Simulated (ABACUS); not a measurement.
Write the native input for ABACUS 3.10.1 that does the following.

```yaml
Task: band structure
Functional: PBEsol
Potentials_or_basis: PseudoDojo NC SR 0.5 PBE standard
Cutoff: 1143 eV
Density_cutoff: 4572 eV
Basis: plane waves
Occupations: fermi-dirac, width 0.05 eV
Spin: no spin polarisation
Radial_cutoff_of_the_potentials_pseudo_rcut: 7 bohr
Threshold_of_the_eigensolver: 1e-07 Ry
Density: read from an earlier self-consistent run
Path: G-M-K-G-A-L-H-A, L-M, K-H
Points_for_each_segment_of_the_path: 10
SCF_threshold_on_the_density: 1e-08
Max_SCF_steps: 100
Eigensolver: dav
Mixing: broyden
Mixing_share: 0.7
Symmetry_key: -1
```

TiS2:

```
Ti S
1.0
     3.41200    0.00000    0.00000
    -1.70600    2.95488    0.00000
     0.00000    0.00000    5.69500
Ti S
1 2
Direct
  0.00000 0.00000 0.00000
  0.66667 0.33333 0.75000
  0.33333 0.66667 0.25000
```

One way to write it, as run:

INPUT

```
INPUT_PARAMETERS
suffix              TiS2
calculation         nscf
basis_type          pw
pseudo_dir          ./
symmetry            -1
dft_functional      pbesol
ecutwfc             84.0
pseudo_rcut         7
nspin               1
nbands              22
ks_solver           dav
smearing_method     fd
smearing_sigma      0.00367493
scf_thr             1e-08
scf_nmax            100
mixing_type         broyden
mixing_beta         0.7
init_chg            file
pw_diag_thr         1e-07
out_band            1
kpar                4
```

STRU

```
ATOMIC_SPECIES
Ti 47.8670 Ti.upf
S 32.0600 S.upf

LATTICE_CONSTANT
1.8897261246

LATTICE_VECTORS
3.4120000000 0.0000000000 0.0000000000
-1.7060000000 2.9548786777 0.0000000000
0.0000000000 0.0000000000 5.6950000000

ATOMIC_POSITIONS
Direct

Ti
0.0
1
0.0000000000 0.0000000000 0.0000000000 1 1 1

S
0.0
2
0.6666666667 0.3333333333 0.7500000000 1 1 1
0.3333333333 0.6666666667 0.2500000000 1 1 1
```

KPT

```
K_POINTS
12
Line
0.00000000 0.00000000 0.00000000 10 // G
0.50000000 0.00000000 0.00000000 10 // M
0.33333333 0.33333333 0.00000000 10 // K
0.00000000 0.00000000 0.00000000 10 // G
0.00000000 0.00000000 0.50000000 10 // A
0.50000000 0.00000000 0.50000000 10 // L
0.33333333 0.33333333 0.50000000 10 // H
0.00000000 0.00000000 0.50000000 1 // A
0.50000000 0.00000000 0.50000000 10 // L
0.50000000 0.00000000 0.00000000 1 // M
0.33333333 0.33333333 0.00000000 10 // K
0.33333333 0.33333333 0.50000000 1 // H
```

Potentials or basis: PseudoDojo NC SR 0.5 PBE standard, plane waves.

Launch:

```sh
$ OMP_NUM_THREADS=1 mpirun -np 4 abacus > log
```

Wall time 15 s on 4 MPI ranks on Intel(R) Xeon(R) 6975P-C (Granite Rapids), on a shared host, peak memory 0.52 GiB a rank.
